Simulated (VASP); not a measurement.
Crystal: NbIr.

```
CELL_PARAMETERS angstrom
2.85035 0.00000 0.00000
0.00000 2.85035 0.00000
0.00000 0.00000 3.86100
ATOMIC_POSITIONS crystal
Ir 0.00000 0.00000 0.00000
Nb 0.50000 0.50000 0.50000
```

| Quantity | Value |
| --- | --- |
| Program | VASP 6.6.1 |
| Task | relaxation of cell and atoms |
| Functional | PBE |
| Potentials or basis | VASP PAW PBE potentials, release 54 (Ir, Nb_pv) |
| Cutoff | 580 eV |
| k mesh | 9 × 9 × 7 |
| Occupations | fermi-dirac, width 0.05 eV |
| Spin | no spin polarisation |

At the start: pressure 8.7 GPa; volume 15.68 Å³/atom.

Question: How do energy, volume and symmetry change on relaxing?

Answer: Over 6 steps the energy falls by 13.5 meV/atom and the volume is 16.17 Å³/atom (+3.1 %); space group P4/mmm (No. 123, to 0.05 Å).

Step by step:
```tsv
step	energy change (eV)	largest force (eV/Å)	pressure (GPa)	volume (Å³)
1	0.0000	0.0000	8.69	31.37
2	0.1710	0.0000	-19.09	35.39
3	-0.0267	0.0000	-0.39	32.40
4	-0.0267	0.0000	-0.06	32.36
5	-0.0271	0.0000	0.00	32.35
6	-0.0271	0.0000	0.01	32.35
```

Final structure:
```
Ir Nb
1.0
     2.87204    0.00000    0.00000
     0.00000    2.87204    0.00000
     0.00000    0.00000    3.92133
Ir Nb
1 1
Direct
  0.00000 0.00000 0.00000
  0.50000 0.50000 0.50000
```

Time and hardware: the PBE cell relaxation behind this (2 atoms in its input) needed 46 s on one MPI rank of Intel Xeon 6975P-C (Granite Rapids). Command: `mpirun -np 1 vasp_std > vasp.out`. The host was shared with other jobs.
